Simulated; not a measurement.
Input and command of a plane-wave DFT calculation:

```yaml
crystal:
  lattice:
    - [6.4336947404, 0.0, 0.0]
    - [0.0, 6.4336947404, 0.0]
    - [0.0, 0.0, 7.8730199992]
  atoms:
    - { symbol: Pb, position: [0.0, 0.0, 0.3531058332] }
    - { symbol: Si, position: [0.5, 0.0, 0.3367880157] }
    - { symbol: Si, position: [0.0, 0.5, 0.3367880157] }
    - { symbol: Si, position: [0.2433577561, 0.2433577561, 0.8290781491] }
    - { symbol: Si, position: [0.5, 0.5, 0.3318019182] }
    - { symbol: Si, position: [0.7566422439, 0.2433577561, 0.8290781491] }
    - { symbol: Si, position: [0.2433577561, 0.7566422439, 0.8290781491] }
    - { symbol: Si, position: [0.7566422439, 0.7566422439, 0.8290781491] }
    - { symbol: Si, position: [0.5, 0.0, 0.666459113] }
    - { symbol: Si, position: [0.0, 0.5, 0.666459113] }
    - { symbol: Si, position: [0.2576228454, 0.2576228454, 0.1599859727] }
    - { symbol: Si, position: [0.5, 0.5, 0.6766103229] }
    - { symbol: Si, position: [0.7423771546, 0.2576228454, 0.1599859727] }
    - { symbol: Si, position: [0.2576228454, 0.7423771546, 0.1599859727] }
    - { symbol: Si, position: [0.7423771546, 0.7423771546, 0.1599859727] }
    - { symbol: Mo, position: [0.2661794248, 0.2661794248, 0.5032166093] }
    - { symbol: Mo, position: [0.7338205752, 0.2661794248, 0.5032166093] }
    - { symbol: Mo, position: [0.2661794248, 0.7338205752, 0.5032166093] }
    - { symbol: Mo, position: [0.5, 0.5, -0.0023947751] }
    - { symbol: Mo, position: [0.7338205752, 0.7338205752, 0.5032166093] }
    - { symbol: Mo, position: [0.0, 0.5, 0.0004860083] }
    - { symbol: Mo, position: [0.5, 0.0, 0.0004860083] }
    - { symbol: Mo, position: [0.0, 0.0, -0.0006133591] }
basis:
  ecutwfc: 420
  xc_grid: 2
kpoints:
  mp_grid: { grid: [4, 4, 3], shift: [0.5, 0.5, 0.0] }
hamiltonian:
  xc: pbe
scf:
  occupations: { method: gaussian, width: 0.1 }
output:
  forces: true
neb:
  images: 5
  f_tol: 0.05
  max_iterations: 70
  order_check: false
  final_atoms:
    - { symbol: Pb, position: [0.0, 0.0, 0.6468941827] }
    - { symbol: Si, position: [0.5, 0.0, 0.3335409012] }
    - { symbol: Si, position: [0.0, 0.5, 0.3335409012] }
    - { symbol: Si, position: [0.2576228531, 0.2576228531, 0.8400140423] }
    - { symbol: Si, position: [0.5, 0.5, 0.3233897227] }
    - { symbol: Si, position: [0.7423771469, 0.2576228531, 0.8400140423] }
    - { symbol: Si, position: [0.2576228531, 0.7423771469, 0.8400140423] }
    - { symbol: Si, position: [0.7423771469, 0.7423771469, 0.8400140423] }
    - { symbol: Si, position: [0.5, 0.0, 0.6632120162] }
    - { symbol: Si, position: [0.0, 0.5, 0.6632120162] }
    - { symbol: Si, position: [0.2433577818, 0.2433577818, 0.1709218564] }
    - { symbol: Si, position: [0.5, 0.5, 0.6681980134] }
    - { symbol: Si, position: [0.7566422182, 0.2433577818, 0.1709218564] }
    - { symbol: Si, position: [0.2433577818, 0.7566422182, 0.1709218564] }
    - { symbol: Si, position: [0.7566422182, 0.7566422182, 0.1709218564] }
    - { symbol: Mo, position: [0.2661794151, 0.2661794151, 0.4967833427] }
    - { symbol: Mo, position: [0.7338205849, 0.2661794151, 0.4967833427] }
    - { symbol: Mo, position: [0.2661794151, 0.7338205849, 0.4967833427] }
    - { symbol: Mo, position: [0.5, 0.5, 0.0023946673] }
    - { symbol: Mo, position: [0.7338205849, 0.7338205849, 0.4967833427] }
    - { symbol: Mo, position: [0.0, 0.5, -0.0004859524] }
    - { symbol: Mo, position: [0.5, 0.0, -0.0004859524] }
    - { symbol: Mo, position: [0.0, 0.0, 0.0006133793] }
```

```bash
dft run input.yaml --threads 4 --pin off --max-ram 10240MiB --backend cpu --events-out ev --progress --plain --runs-dir out
```

Processor: AMD EPYC 7R43 64-Core Processor (Zen 3), 4 threads, on a host shared with other jobs.

Problem. Estimate time, memory and problem size.

Solution. About 14 min on 4 threads of AMD EPYC 7R43 64-Core Processor (Zen 3), with other jobs on the host, peak memory 4 GiB. It solves 114 bands at 24 k points (the mesh reduced by symmetry) with about 6335 plane waves, in 223 SCF iterations.
